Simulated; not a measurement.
# WSe2: substituted relatives

The structure type of WSe2 is kept and its elements are changed: W → Mo. Wanted are volume, gap and formation energy of each.

Program: an electronic-structure code. Level of theory: DFT PBE+D3(BJ), scalar-relativistic, plane waves, PAW. These are calculated values, not measurements.

3 further runs of the same task are left out: 1 that didn't finish, 2 set aside as unsound or not needed.

## (1) The system as given

It takes space group P6_3/mmc (No. 194, hexagonal). Conventional cell: a = 3.279 Å, b = 3.279 Å, c = 12.793 Å, α = 90.00°, β = 90.00°, γ = 120.00°. W (site symmetry -6m2) is surrounded by 6 Se at 2.53 Å. Se (site symmetry 3m) is surrounded by 3 W at 2.53 Å.

Structure file:

```xyz
6
Lattice="3.2790 0.0000 0.0000 -1.6395 2.8397 0.0000 0.0000 0.0000 12.7928" Properties=species:S:1:pos:R:3 pbc="T T T"
W     1.6395    0.9466    3.1984
W     0.0000    1.8932    9.5944
Se    0.0000    1.8932    4.8827
Se    1.6395    0.9466   11.2787
Se    0.0000    1.8932    1.5141
Se    1.6395    0.9466    7.9101
```

It goes back to an entry of the Materials Project.

It is the result of an earlier relaxation at this level (volume 19.85 Å³/atom; gap on the mesh: 0.90 eV).

## (2) Seeking the band edges

Contents of input.yaml:

```yaml
crystal:
  lattice:
    - [3.2790406091, 0.0, 0.0]
    - [-1.6395203046, 2.8397324675, 0.0]
    - [0.0, 0.0, 12.7928240801]
  atoms:
    - { symbol: W, position: [0.6666666667, 0.3333333333, 0.2500158208] }
    - { symbol: W, position: [0.3333333333, 0.6666666667, 0.7499841792] }
    - { symbol: Se, position: [0.3333333333, 0.6666666667, 0.3816757315] }
    - { symbol: Se, position: [0.6666666667, 0.3333333333, 0.8816436486] }
    - { symbol: Se, position: [0.3333333333, 0.6666666667, 0.1183563514] }
    - { symbol: Se, position: [0.6666666667, 0.3333333333, 0.6183242685] }
basis:
  ecutwfc: 420
kpoints:
  mp_grid: { grid: [12, 12, 2] }
  band_path: { path: [VBM, CBM], npoints: 2 }
hamiltonian:
  xc: pbe
  dispersion: d3bj
scf:
  occupations: { method: gaussian, width: 0.02 }
output:
  forces: true
  stress: true
  eigenvalues: true
checkpoint:
  read: start.run
  write: ck
  compress: false
  write_wavefunctions: false
  write_every: 100000
```

On the command line:

```sh
$ dft run input.yaml --threads 1 --pin off --max-ram 2560MiB --backend cpu --events-out ev --progress --plain --runs-dir out
```

Further runs follow: quick check of gap, pressure and forces (MoSe2); relaxing cell and atoms (MoSe2); seeking the band edges (MoSe2).

What does the calculation give? Wanted: W → Mo.

As calculated:

| quantity | value |
| --- | --- |
| W → Mo (MoSe2) | 19.74 Å³/atom, gap 0.74 eV, ΔH_f -0.68 eV/atom |

In words: The volume per atom moves by -0.6 % with W → Mo. Both keep a gap; it moves in MoSe2, from 0.87 to 0.74 eV. MoSe2 has the lowest formation energy in this structure (-0.68 eV/atom). A negative value alone does not show stability: other structures and competing compounds were not computed. Starting moments were lost in some runs. Spin-orbit coupling is left out, which matters for the bands of W. A measured lattice constant a of MoSe2 is 3.288 Å (a printed reference work, data compilation); the calculated 3.277 Å misses it by -0.3 %. That is the cell relaxed with PBE+D3(BJ). Against the measured lattice constant c of MoSe2, 12.93 Å (quoted in “Pressure coefficients for direct optical transitions in MoS2, MoSe2, WS2, and WSe2 crystals and semiconductor to metal transitions”, 2016, pmc:4877596), the calculated 12.731 Å is off by -1.5 %. The calculation is for a static lattice.

**Sources of the measured values.**

For the layered 2H phase, a pair-distribution-function refinement of powder at room temperature gives $a = 3.2875$ Å and $c = 12.9255$ Å [6]. Rietveld refinement of commercial platelets gives $a = 3.285 \pm 0.003$ Å, $c = 12.921 \pm 0.003$ Å and a cell volume of $120.8 \pm 0.2$ Å$^3$ [4], in agreement to within about 0.1 %. An earlier experimental $c$ of 12.93 Å is quoted in [5]. Layer spacings read from electron micrographs are coarser: about 0.64 nm in powder [10], 0.65 nm in a nine-layer film on graphite [11] and 6.7 Å in a few-layer film [8], against roughly 6.5 Å from half of $c$. The indirect gap of a bulk crystal at room temperature is $1.137 \pm 0.001$ eV from photoluminescence and $1.16 \pm 0.02$ eV from a Tauc analysis of absorbance, a difference that the source ascribes to a Stokes shift [1]; it is, however, no larger than about one Tauc uncertainty. The direct A transition at K lies at 1.56 eV at 295 K in photoreflectance [3]. Exciton binding and electron–phonon coupling both place this transition below the static single-particle gap at K. Under hydrostatic pressure the A and B transitions rise by $2.3 \pm 0.1$ and $4.0 \pm 0.1$ meV/kbar [5]. Soft-X-ray photoemission at 14 K, with a resolution of roughly 0.1 eV, shows the top valence bands split by 190 meV at H, which the source takes as the spin–orbit splitting, and by 230 meV at K, where interlayer interaction also contributes [7].

Raman shifts of platelets, fitted linearly up to 7 GPa, increase by $1.68 \pm 0.08$ ($E_{1g}$), $1.3 \pm 0.2$ ($E_{2g}^1$) and $2.9 \pm 0.1$ cm$^{-1}$/GPa ($A_{1g}$) [4]. Metallization pressures spread widely. Infrared transmittance of a crystal in KBr gives an extrapolated indirect gap of 0.4 eV at 20.2 GPa and closure near 40 GPa, without a structural transition [2]; resistivity from the same study, in cubic BN, is quoted as showing metallization complete near 40 GPa [10]. Powder becomes metallic at about 26.1 GPa without a pressure medium and 29.4 GPa in helium [10], while an earlier Raman study in NaCl is quoted at about 18 GPa [10]. The criteria differ (gap extrapolation, transport, changes in Raman spectra), as do the stress conditions, and both may contribute to the spread. In core-level photoemission, a powder electrode has Mo $3d_{5/2}$ at 229.1 eV, Mo $3d_{3/2}$ at 232.2 eV and Se $3d_{5/2}$ at 54.6 eV [9]. The resulting Mo–Se $3d_{5/2}$ separation of 174.5 eV, which is free of the energy reference, matches the 174.4 eV of a slightly Se-poor film on sapphire [8]. Muon spin rotation on samples with dilute intrinsic defects finds a local field saturating near 310 mT at low temperature, interpreted as long-range static magnetic order [6]; this is unusual for a compound generally known as non-magnetic, and is no test of a calculation on the defect-free crystal.

Sources

[1] "Raman Scattering with infrared excitation resonant with MoSe$_2$ indirect band gap" (2022, arXiv:2208.02505)
[2] "Pressure induced metallization with absence of structural transition in layered molybdenum diselenide" (2015, doi:10.1038/ncomms8312)
[3] "Photoacoustic and modulated reflectance studies of indirect and direct band gap in van der Waals crystals" (2017, doi:10.1038/s41598-017-15763-1)
[4] "Mn-Intercalated MoSe$_2$ under pressure: electronic structure and vibrational characterization of a dilute magnetic semiconductor" (2019, arXiv:1906.09923)
[5] "Pressure coefficients for direct optical transitions in MoS2, MoSe2, WS2, and WSe2 crystals and semiconductor to metal transitions" (2016, doi:10.1038/srep26663)
[6] "Magnetism in Semiconducting Molybdenum Dichalcogenides" (2017, arXiv:1711.05392)
[7] "k-dependent proximity-induced modulation of spin-orbit interaction in MoSe2 interfaced with amorphous Pb" (2023, arXiv:2310.11317)
[8] "Structural and Electrical Properties of MoTe$_2$ and MoSe$_2$ Grown by Molecular Beam Epitaxy" (2016, arXiv:1603.02656)
[9] "Molybdenum dichalcogenide cathodes for aluminium-ion batteries" (2019, arXiv:1912.10607)
[10] "Pressure-induced metallization in MoSe2 under different pressure conditions" (2019, doi:10.1039/c8ra09441a)
[11] "Molecular beam epitaxial growth of MoSe2 on graphite, CaF2 and graphene" (2014, arXiv:1412.5728)

From a printed reference work, data compilation, for a bulk crystal of MoSe2: lattice constant a 3.288 Å.

From “Pressure coefficients for direct optical transitions in MoS2, MoSe2, WS2, and WSe2 crystals and semiconductor to metal transitions”, 2016, pmc:4877596, for a bulk crystal of MoSe2: lattice constant c 12.93 Å.

Time and hardware: 4 of the runs behind this (inputs of 6 atoms) took 13 to 72 s of wall time each, on one thread of AMD EPYC 7R43 (Zen 3) or Arm Neoverse V2. Of these: PBE+D3(BJ) single point, 13 s; PBE+D3(BJ) cell relaxation (2 runs), 15 to 72 s each. Each time covers all that its run computed. The hosts were shared, so the times are rough. The program was a development build.
